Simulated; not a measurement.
# MoSe2: further runs

One slab, MoSe2, is run at these levels: BLYP, PBE; tasks: relaxation of cell and atoms, single point.

Everything below comes from runs of the program. Logs are shortened: lines on timing, memory, paths and dates and some standing lists are left out, and cuts for length are marked.

### 1 Starting point

The cell holds a slab with vacuum, 12 atoms: a = 3.321 Å, b = 3.321 Å, c = 36.044 Å, α = 90.00°, β = 90.00°, γ = 120.00°.

### 2 Relaxation of cell and atoms, BLYP

File input.yaml:

```yaml
crystal:
  lattice:
    - [3.3211509288, 0.0, 0.0]
    - [-1.6605754644, 2.8762010742, 0.0]
    - [0.0, 0.0, 36.0444960177]
  atoms:
    - { symbol: Mo, position: [0.3333333333, 0.6666666667, 0.09443561] }
    - { symbol: Mo, position: [0.3333333333, 0.6666666667, 0.71745769] }
    - { symbol: Mo, position: [0.6666666667, 0.3333333333, 0.28254231] }
    - { symbol: Mo, position: [0.6666666667, 0.3333333333, 0.90556439] }
    - { symbol: Se, position: [0.6666666667, 0.3333333333, 0.04853547] }
    - { symbol: Se, position: [0.6666666667, 0.3333333333, 0.67161691] }
    - { symbol: Se, position: [0.3333333333, 0.6666666667, 0.2366364] }
    - { symbol: Se, position: [0.3333333333, 0.6666666667, 0.85966561] }
    - { symbol: Se, position: [0.6666666667, 0.3333333333, 0.14033439] }
    - { symbol: Se, position: [0.6666666667, 0.3333333333, 0.7633636] }
    - { symbol: Se, position: [0.3333333333, 0.6666666667, 0.32838309] }
    - { symbol: Se, position: [0.3333333333, 0.6666666667, 0.95146453] }
hamiltonian:
  xc: blyp
  pseudopotentials: { kind: paw }
kpoints:
  mp_grid: { grid: [9, 9, 1] }
scf:
  occupations: { method: fermi_dirac, width: 0.05 }
output:
  forces: true
  stress: true
  eigenvalues: true
  write_density: true
  write_potential: true
  elf: true
  volumetric_format: npy
relax:
  f_tol: 0.01
  max_steps: 40
  cell: { stress_tol: 0.05 }
```

Potentials or basis: built-in PAW.

Run with:

```
> dft run input.yaml --threads 4 --pin off --max-ram 11264MiB --backend cpu --events-out ev --progress --plain --runs-dir out
```

What it wrote:

```text
Warning: RAYON_NUM_THREADS=4 ignored (pool sized by the plan → 4); use --threads N
Engine: dft, x86_64-unknown-linux-gnu
Pseudopotentials: kind: paw
Pseudopotential: Mo, paw, valence charge 14, recommended cutoff 420 eV (normal), Mo.paw
Pseudopotential: Se, paw, valence charge 16, recommended cutoff 420 eV (normal), Se.paw
Functional definition: BLYP
  parameter beta = 0.0042
  parameter a = 0.04918
  parameter b = 0.132
  parameter c = 0.2533
  parameter d = 0.349
  exchange = b88_x(beta = beta)
  correlation = lyp_c(a = a, b = b, c = c, d = d)
Crystal: 12 atoms, lattice volume = 344.308 Å³
Basis set: ecut = 420 eV, 6841 PW (Γ), exchange–correlation on 48×48×486 points (8 copies of the dense FFT grid, shifted against one another)
Bands: 111, of which v1, the nominal top of the filled ones, is band 92 counted from 1 (91 counted from 0)
Symmetry: 12 space group operations
Space group: P-3m1 (ITA 164), of the structure as read, at distance tolerance 7.0e-5 Å
k-points: 12 of 81
Non-local potential: Mo, projectors of the file, l = 0: 3, l = 1: 2, l = 2: 2, l = 3: 1
Non-local potential: Se, projectors of the file, l = 0: 2, l = 1: 2, l = 2: 3, l = 3: 1
PAW form: soft (Blöchl's): semilocal exchange-correlation on the pseudo side does not see the compensation charge
PAW frozen core: Mo, regenerated for the run's functional, and the local potential with it (the file was generated under x = pbe(κ = 0.804, μ = 0.2195149727645171), c = pbe(β = 0.06672455060314922))
PAW frozen core: Se, regenerated for the run's functional, and the local potential with it (the file was generated under x = pbe(κ = 0.804, μ = 0.2195149727645171), c = pbe(β = 0.06672455060314922))
PAW one-centre angular grid: Mo, 590 points (default); XC on 64 Gauss nodes
PAW one-centre angular grid: Se, 590 points (default); XC on 64 Gauss nodes
Initial density: superposition of atomic densities (neutral atoms: chi_scale 0, normalization atom), corrected by the library's trained network
Initial wavefunctions: pseudopotential atomic-orbital guess
Functional: x = b88, c = lyp
SCF iter   1: F=—  HF=-63724.944099 eV  |F-HF|=—  |Δ(HF+E_count)|=         —  Δρ=8.37e-3  dr2=3.96e-1  ethr=1.77e-3  ⟨swp⟩=6.3  Hψ=4765  notcnv=0  defer=7
[... 463 lines left out ...]
  E_band       = -4510.068388
  E_kinetic    = 2711.327422
  E_local      = -56411.810666  (includes V_loc(G=0)·N_el)
  E_nonlocal   = -4215.291017
  E_hartree    = 26945.241520
  E_xc         = -1543.101161
  E_vxc        = -1662.916907  (∫ρ·V_xc dr)
  E_paw        = -28264.379523  (= ΣΔE_a)
  E_vpaw       = 1178.143027  (= ΣTr[D̂ρ^β])
  E_aug_tail   = -0.004594  (compensation charges beyond the density's cutoff)
  E_ewald      = -2949.890219
  E_core_change = 2.444641  (= ΣΔE_core)
  E_smearing   = -0.000002  (= −TS)
  E_closure    = -0.000000  (closes the sum)
  Σ components = -63725.463600   (vs F -63725.463600, Δ=0.00e0)
--- Forces (eV/Å), atoms counted from 1 ---
  atom   1  Mo    -0.00000000     0.00000000     0.00030469
  atom   2  Mo    -0.00000000     0.00000000    -0.00098500
  atom   3  Mo     0.00000000    -0.00000000     0.00098500
  atom   4  Mo    -0.00000000    -0.00000000    -0.00030469
  atom   5  Se     0.00000000     0.00000000    -0.00348923
  atom   6  Se     0.00000000     0.00000000    -0.00357958
  atom   7  Se    -0.00000000    -0.00000000    -0.00326700
  atom   8  Se    -0.00000000    -0.00000000    -0.00367761
  atom   9  Se     0.00000000     0.00000000     0.00367761
  atom  10  Se     0.00000000     0.00000000     0.00326700
  atom  11  Se    -0.00000000    -0.00000000     0.00357958
  atom  12  Se    -0.00000000    -0.00000000     0.00348923
  max |Σ_I F_I| component: 8.10e-18 eV/Å
--- Stress (GPa, compression-positive) ---
        0.042713      -0.000000      -0.000000
        0.000000       0.042713       0.000000
       -0.000000       0.000000       0.040966
  P = ⅓ Tr σ = 0.0421 GPa (0.421 kbar)
--- Band table (eV; the first three rows and the last of 12) ---
  k-point 0: bands = ["-55.8290", "-55.8290", "-55.8290", "-55.8290", "-42.1812", "-42.1812", "-42.1812", "-42.1812", "-42.1811", "-42.1811", "-42.1811", "-42.1811", "-42.1809", "-42.1809", "-42.1809", "-42.1809", "-42.1809", "-42.1809", "-42.1809", "-42.1809", "-42.1435", "-42.1435", "-42.1435", "-42.1435", "-42.1434", "-42.1434", "-42.1434", "-42.1434", "-42.1427", "-42.1427", "-42.1427", "-42.1427", "-42.1426", "-42.1426", "-42.1426", "-42.1426", "-42.1286", "-42.1286", "-42.1285", "-42.1285", "-42.1266", "-42.1265", "-42.1265", "-42.1265", "-29.9029", "-29.9029", "-29.9028", "-29.9028", "-29.8185", "-29.8185", "-29.8185", "-29.8185", "-29.8184", "-29.8184", "-29.8184", "-29.8184", "-8.7304", "-8.7303", "-8.7301", "-8.7301", "-7.8169", "-7.8168", "-7.8167", "-7.8166", "0.1504", "0.1531", "0.1544", "0.1568", "3.0041", "3.0041", "3.0041", "3.0041", "3.0044", "3.0044", "3.0044", "3.0044", "3.5150", "3.5322", "3.5404", "3.5583", "3.8997", "3.8997", "3.8997", "3.8997", "3.9000", "3.9000", "3.9000", "3.9000", "5.0407", "5.0539", "5.0597", "5.0729", "7.6954", "7.6954", "7.6955", "7.6955", "7.6955", "7.6955", "7.6955", "7.6955", "7.8913", "7.8913", "7.8914", "7.8914", "7.8914", "7.8914", "7.8914", "7.8914", "9.4969", "9.6862", "9.6862"]
  k-point 1: bands = ["-55.8274", "-55.8274", "-55.8273", "-55.8273", "-42.1811", "-42.1811", "-42.1811", "-42.1811", "-42.1809", "-42.1809", "-42.1809", "-42.1809", "-42.1809", "-42.1809", "-42.1808", "-42.1808", "-42.1806", "-42.1806", "-42.1806", "-42.1806", "-42.1435", "-42.1435", "-42.1435", "-42.1435", "-42.1435", "-42.1435", "-42.1434", "-42.1434", "-42.1428", "-42.1428", "-42.1428", "-42.1428", "-42.1427", "-42.1427", "-42.1426", "-42.1426", "-42.1284", "-42.1284", "-42.1283", "-42.1283", "-42.1264", "-42.1264", "-42.1263", "-42.1263", "-29.8985", "-29.8985", "-29.8984", "-29.8984", "-29.8392", "-29.8392", "-29.8391", "-29.8391", "-29.8233", "-29.8233", "-29.8232", "-29.8232", "-8.5919", "-8.5918", "-8.5916", "-8.5916", "-7.7425", "-7.7423", "-7.7423", "-7.7422", "0.3298", "0.3324", "0.3337", "0.3360", "2.6376", "2.6376", "2.6379", "2.6379", "3.0076", "3.0145", "3.0178", "3.0246", "3.1469", "3.1469", "3.1472", "3.1472", "3.6693", "3.6693", "3.6696", "3.6696", "4.1722", "4.1810", "4.1851", "4.1943", "4.9590", "4.9677", "4.9715", "4.9801", "7.3514", "7.3536", "7.3549", "7.3636", "7.3660", "7.3828", "7.3878", "7.4000", "7.6845", "7.6845", "7.6846", "7.6846", "7.9142", "7.9143", "7.9143", "7.9144", "9.9220", "10.0735", "10.0955"]
  k-point 2: bands = ["-55.8232", "-55.8232", "-55.8232", "-55.8232", "-42.1810", "-42.1810", "-42.1810", "-42.1810", "-42.1809", "-42.1809", "-42.1809", "-42.1809", "-42.1800", "-42.1800", "-42.1800", "-42.1800", "-42.1798", "-42.1798", "-42.1798", "-42.1798", "-42.1437", "-42.1437", "-42.1436", "-42.1436", "-42.1436", "-42.1436", "-42.1435", "-42.1435", "-42.1432", "-42.1432", "-42.1432", "-42.1432", "-42.1428", "-42.1428", "-42.1427", "-42.1427", "-42.1280", "-42.1280", "-42.1280", "-42.1280", "-42.1260", "-42.1260", "-42.1259", "-42.1259", "-29.8913", "-29.8913", "-29.8912", "-29.8912", "-29.8873", "-29.8873", "-29.8873", "-29.8873", "-29.8353", "-29.8353", "-29.8353", "-29.8353", "-8.2156", "-8.2155", "-8.2153", "-8.2153", "-7.5414", "-7.5412", "-7.5412", "-7.5411", "0.7400", "0.7423", "0.7434", "0.7455", "1.8463", "1.8466", "1.8468", "1.8469", "2.2599", "2.2624", "2.2636", "2.2659", "3.1885", "3.1885", "3.1887", "3.1887", "3.5240", "3.5240", "3.5243", "3.5243", "4.0173", "4.0241", "4.0274", "4.0345", "4.6081", "4.6101", "4.6111", "4.6130", "6.9046", "6.9221", "6.9294", "6.9485", "7.2515", "7.2516", "7.2516", "7.2517", "7.3210", "7.3379", "7.3443", "7.3605", "8.3370", "8.3371", "8.3372", "8.3373", "10.5402", "10.6915", "10.7133"]
  k-point 11: bands = ["-55.8133", "-55.8133", "-55.8132", "-55.8132", "-42.1798", "-42.1798", "-42.1798", "-42.1798", "-42.1794", "-42.1794", "-42.1793", "-42.1793", "-42.1792", "-42.1792", "-42.1792", "-42.1792", "-42.1791", "-42.1791", "-42.1791", "-42.1791", "-42.1445", "-42.1445", "-42.1444", "-42.1444", "-42.1438", "-42.1438", "-42.1438", "-42.1438", "-42.1434", "-42.1434", "-42.1433", "-42.1433", "-42.1431", "-42.1431", "-42.1431", "-42.1431", "-42.1272", "-42.1272", "-42.1271", "-42.1271", "-42.1250", "-42.1250", "-42.1249", "-42.1249", "-29.9511", "-29.9511", "-29.9510", "-29.9510", "-29.9285", "-29.9285", "-29.9284", "-29.9284", "-29.8605", "-29.8605", "-29.8605", "-29.8605", "-7.1111", "-7.1111", "-7.1109", "-7.1109", "-6.9482", "-6.9482", "-6.9481", "-6.9481", "0.5555", "0.5556", "0.5558", "0.5558", "0.9998", "0.9998", "1.0000", "1.0000", "1.5654", "1.5656", "1.5658", "1.5659", "1.9009", "1.9009", "1.9012", "1.9012", "2.4804", "2.4804", "2.4805", "2.4805", "3.1772", "3.1772", "3.1773", "3.1773", "5.1014", "5.1016", "5.1018", "5.1019", "6.3331", "6.3331", "6.3333", "6.3333", "7.7252", "7.7284", "7.7301", "7.7334", "7.8597", "7.8597", "7.8597", "7.8597", "9.0033", "9.0033", "9.0035", "9.0035", "11.5567", "11.5863", "11.5989"]
--- Relaxed structure (20 steps of the walk, 20 accepted, 2 SCFs on fresh bases) ---
  F+E_penalty+E_count = -63725.46360050 eV   max|allowed force component| = 3.678e-3 eV/Å   (the final SCF, on the basis selected at the relaxed cell)
  cell:  # Å, volume = 414.4794 Å³
    - [3.4109926035080433, -1.950110758219152e-32, 7.164651486007365e-17]
    - [-1.7054963017540217, 2.954006246758787, -3.5823257430036846e-17]
    - [7.775805962734594e-16, -1.9459155435614497e-31, 41.134932065150466]
  atoms:
    - { symbol: Mo, position: [0.33333333333333337, 0.6666666666666666, 0.11967470316101138] }
    - { symbol: Mo, position: [0.3333333333333332, 0.6666666666666666, 0.6359082637170208] }
    - { symbol: Mo, position: [0.6666666666666665, 0.3333333333333333, 0.36409173628297925] }
    - { symbol: Mo, position: [0.6666666666666665, 0.3333333333333333, 0.8803252968389884] }
    - { symbol: Se, position: [0.6666666666666665, 0.3333333333333333, 0.0790967210050191] }
    - { symbol: Se, position: [0.6666666666666665, 0.3333333333333333, 0.5953277184046056] }
    - { symbol: Se, position: [0.3333333333333335, 0.6666666666666666, 0.3235128482703123] }
    - { symbol: Se, position: [0.3333333333333333, 0.6666666666666666, 0.8397467823212141] }
    - { symbol: Se, position: [0.6666666666666666, 0.3333333333333333, 0.16025321767878584] }
    - { symbol: Se, position: [0.6666666666666665, 0.3333333333333333, 0.6764871517296878] }
    - { symbol: Se, position: [0.3333333333333334, 0.6666666666666666, 0.404672281595394] }
    - { symbol: Se, position: [0.33333333333333326, 0.6666666666666666, 0.9209032789949808] }
```

Wall time 4.6 min (4 threads of Intel Xeon Platinum 8259CL at 2.50GHz (Skylake/Cascade Lake), shared host); peak memory 1.5 GiB.

What came out:

```yaml
Free_energy: -63725.4636 eV
Relaxed_volume: 34.54 Å³/atom
Relaxed_cell: a = 3.411 Å, b = 3.411 Å, c = 41.135 Å, α = 90.00°, β = 90.00°, γ = 120.00°
Space_group_after_relaxing_to_0.05_Å: P-3m1 (No. 164)
Energy_gained_by_relaxing: 47.7 meV/atom
Ionic_steps: 22
Largest_force_after_relaxing: 0.004 eV/Å
Band_gap_on_the_k_mesh: 1.23 eV, direct
```

Forces in eV/Å, atoms in the order of the input:
```
Mo   0.000  0.000  0.000
Mo   0.000  0.000 -0.001
Mo   0.000  0.000  0.001
Mo   0.000  0.000  0.000
Se   0.000  0.000 -0.003
Se   0.000  0.000 -0.004
Se   0.000  0.000 -0.003
Se   0.000  0.000 -0.004
Se   0.000  0.000  0.004
Se   0.000  0.000  0.003
Se   0.000  0.000  0.004
Se   0.000  0.000  0.003
```

The path:
| step | energy change (eV) | largest force (eV/Å) | volume (Å³) |
| --- | --- | --- | --- |
| 1 | 0.0000 | 0.7519 | 344.31 |
| 2 | -0.3015 | 0.2702 | 386.17 |
| 3 | -0.4631 | 0.0541 | 380.80 |
| 4 | -0.5031 | 0.0101 | 397.41 |
| 5 | -0.5123 | 0.0765 | 409.99 |
| 6 | -0.5153 | 0.0074 | 411.47 |
| 7 | -0.5186 | 0.0444 | 412.38 |
| 8 | -0.5240 | 0.0540 | 411.56 |
| 9 | -0.5300 | 0.0252 | 409.21 |
| 10 | -0.5351 | 0.0039 | 406.02 |
| 11 | -0.5390 | 0.0198 | 405.01 |
| 12 | -0.5417 | 0.0356 | 400.57 |
| 13 | -0.5468 | 0.0042 | 400.54 |
| 14 | -0.5499 | 0.0042 | 399.15 |
| 15 | -0.5584 | 0.0036 | 399.15 |
| 16 | -0.5612 | 0.0062 | 399.12 |
| 17 | -0.5639 | 0.0111 | 400.34 |
| 18 | -0.5662 | 0.0252 | 402.45 |
| 19 | -0.5681 | 0.0298 | 405.88 |
| 20 | -0.5699 | 0.0103 | 409.98 |
| 21 | -0.5710 | 0.0038 | 414.48 |
| 22 | -0.5725 | 0.0037 | 414.48 |

Final structure:
```yaml
crystal:
  lattice:
    - [3.41099, 0.00000, 0.00000]
    - [-1.70550, 2.95401, 0.00000]
    - [0.00000, 0.00000, 41.13493]
  atoms:
    - { symbol: Mo, position: [0.33333, 0.66667, 0.11967] }
    - { symbol: Mo, position: [0.33333, 0.66667, 0.63591] }
    - { symbol: Mo, position: [0.66667, 0.33333, 0.36409] }
    - { symbol: Mo, position: [0.66667, 0.33333, 0.88033] }
    - { symbol: Se, position: [0.66667, 0.33333, 0.07910] }
    - { symbol: Se, position: [0.66667, 0.33333, 0.59533] }
    - { symbol: Se, position: [0.33333, 0.66667, 0.32351] }
    - { symbol: Se, position: [0.33333, 0.66667, 0.83975] }
    - { symbol: Se, position: [0.66667, 0.33333, 0.16025] }
    - { symbol: Se, position: [0.66667, 0.33333, 0.67649] }
    - { symbol: Se, position: [0.33333, 0.66667, 0.40467] }
    - { symbol: Se, position: [0.33333, 0.66667, 0.92090] }
```

Caveat: the volume moved by over 15 %; odd divisions of the mesh miss points on the zone boundary, where band edges often lie, so the gap on the mesh can be too wide; the plane-wave basis is chosen anew once the cell has moved, so the energies of steps on either side of that aren't comparable; the PAW data sets come from PBE, with cores solved anew for the run's functional, which leaves a small shift of forces and pressure; without dispersion, layers of such crystals drift apart on relaxing, which shifts levels and gaps; volumes and pressures include the vacuum.

### 3 Single point, PBE

Changes to input.yaml since step 2:

```diff
@@ -19,3 +19,3 @@
 hamiltonian:
-  xc: blyp
+  xc: pbe
   pseudopotentials: { kind: paw }
@@ -24,3 +24,3 @@
 scf:
-  occupations: { method: fermi_dirac, width: 0.05 }
+  occupations: { method: gaussian, width: 0.012 }
 output:
@@ -33,5 +33 @@
   volumetric_format: npy
-relax:
-  f_tol: 0.01
-  max_steps: 40
-  cell: { stress_tol: 0.05 }
```

Potentials or basis: built-in PAW.

Run with:

```
> dft run input.yaml --threads 4 --pin off --max-ram 11264MiB --backend cpu --events-out ev --progress --plain --runs-dir out
```

It took 8.9 s on 4 threads of Intel Xeon Platinum 8259CL at 2.50GHz (Skylake/Cascade Lake), shared host; peak memory 1.3 GiB.

The run converged. Its results:

| Item | Value |
| --- | --- |
| Free energy | -63584.8769 eV |
| Largest force | 0.260 eV/Å |
| Band gap on the k mesh | 1.18 eV, indirect (least direct gap 1.39 eV) |

Forces on the atoms (eV/Å):
```
Mo   0.000  0.000 -0.002
Mo   0.000  0.000  0.010
Mo   0.000  0.000 -0.010
Mo   0.000  0.000  0.002
Se   0.000  0.000 -0.203
Se   0.000  0.000 -0.260
Se   0.000  0.000 -0.201
Se   0.000  0.000 -0.200
Se   0.000  0.000  0.200
Se   0.000  0.000  0.201
Se   0.000  0.000  0.260
Se   0.000  0.000  0.203
```

Stress tensor (GPa, compression positive):
```
0.57 0.00 0.00
0.00 0.57 0.00
0.00 0.00 1.78
```

Levels at points of the mesh, in eV from the valence-band top:
| k point | band 88 | band 89 | band 90 | band 91 | band 92 | band 93 | band 94 | band 95 | band 96 | band 97 |
| --- | --- | --- | --- | --- | --- | --- | --- | --- | --- | --- |
| (0.00, 0.00, 0.00) | -1.28 | -0.67 | -0.36 | -0.12 | 0.00 | 2.58 | 2.58 | 2.59 | 2.59 | 2.60 |

Caveat: odd divisions of the mesh miss points on the zone boundary, where band edges often lie, so the gap on the mesh can be too wide. As with any semilocal functional, this PBE gap is likely too small.
